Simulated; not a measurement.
Stoichiometric slabs of Si2Mo (I4/mmm (No. 139)), cut along different planes. They are 9 to 11 Å thick, cut from the relaxed bulk and then relaxed; γ is the mean of both faces, φ the top face's.

```yaml
crystal:
  lattice:
    - [-1.59504, 1.59504, 3.91069]
    - [1.59504, -1.59504, 3.91069]
    - [1.59504, 1.59504, -3.91069]
  atoms:
    - { symbol: Si, position: [0.33506, 0.33506, 0.00000] }
    - { symbol: Si, position: [0.66494, 0.66494, 0.00000] }
    - { symbol: Mo, position: [0.00000, 0.00000, 0.00000] }
```

Theory: DFT PBEsol, scalar-relativistic, plane waves, PAW. Cutoff 420 eV, k spacing 0.19 to 0.25 Å⁻¹, dipole correction; spin where the bulk is magnetic.

```
              slab cell (Å²)  γ as cut (J/m²)  γ relaxed (J/m²)  φ (eV)
(110), Si2Mo/Si2Mo       17.6             2.51              2.43    4.24
      (101), Si/Si       13.5             2.66              2.52    5.04
      (001), Si/Si       10.2             2.68              2.63    4.47
```

Q: Estimate γ for (101), Mo/Si (cell 13.5 Å², bulk gap 0.0 eV).

A: 3.68 J/m² as cut and 3.54 J/m² relaxed, the highest of the 4.

Q: Which of these faces must appear on a crystal's equilibrium shape?

A: By Wulff's rule each face lies at a distance from the centre in proportion to its γ, so the lowest, (110), Si2Mo/Si2Mo at 2.43 J/m², lies nearest and is sure to appear among those computed; areas also depend on angles and on how many equivalent faces there are.

Where a slab's two faces differ, γ is their mean, each face has its own, which moves with the chemical potentials, and such polar cuts usually reconstruct, which these small cells can't show; the order above holds for the means.

Cost: 14 of the runs behind this took 0.53 s to 20 min of wall time each (median 76 s), on 1 to 4 threads of Arm Neoverse N1 or Intel Xeon at 2.5 GHz (Skylake/Cascade Lake), where recorded. For example: PBEsol single point (7 runs, 3 to 15 atoms), 3 s to 5.2 min each on 1 to 2 threads; PBEsol cell relaxation (3 atoms), 3.2 min on one thread; PBEsol relaxation (4 runs, 9 to 15 atoms), 2.4 to 20 min each on 1 to 2 threads. Each time covers all that its run computed. Some hosts were shared, and the program was a development build.
